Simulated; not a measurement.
# AlAs: deformation potentials from a series

```xyz
2
Lattice="0.0000 2.8304 2.8304 2.8304 0.0000 2.8304 2.8304 2.8304 0.0000" Properties=species:S:1:pos:R:3 pbc="T T T"
Al    0.0000    0.0000    0.0000
As    4.2456    4.2456    4.2456
```

Atom numbers follow the list: Al1, As2.

The cell is COD entry 1540257, as deposited and not checked against the literature; nothing was relaxed.

Level of theory: DFT, PBEsol, all-electron LAPW, scalar-relativistic.

Numerical set-up: a Γ-centred 10×10×10 k mesh, Fermi–Dirac smearing of 0.05 eV, basis error target 0.5 meV/atom, no spin polarisation.

The strain is applied along the Cartesian axes of the cell as listed (γ is the engineering shear, twice εxy = εyz = εzx). Fractional coordinates are held (clamped ions).

Only quantities that a quadratic follows smoothly over the whole series are listed; rougher ones are left out.

| γ | singlet less doublet of the top filled triplet at Γ (eV) |
| --- | --- |
| -0.0300 | 0.141 |
| -0.0200 | 0.100 |
| -0.0100 | 0.053 |
| 0.0000 | 0.000 |
| 0.0200 | -0.124 |
| 0.0300 | -0.195 |

Question: Fit the series and give the slopes at zero strain.

Answer: Least-squares fits y = p0 + p1 x + p2 x² to the rows give singlet less doublet of the top filled triplet at Γ (eV): p1 = -5.6, p2 = -30. These are clamped-ion slopes; letting the atoms relax inside the sheared cell changes them.

Question: One run, at γ = 0.0100, is withheld. Predict its row.

Answer: The fits give -0.059; the run gave -0.059.

Timing: 7 timed runs behind this (inputs of 2 atoms) took 30 to 52 s of wall time each (median 51 s), on one thread of Arm Neoverse V1. Launch command: `dft run input.yaml --threads 1 --pin off --max-ram 3072MiB --backend cpu --events-out ev --progress --plain --runs-dir out`. The hosts were shared, and the program was a development build.
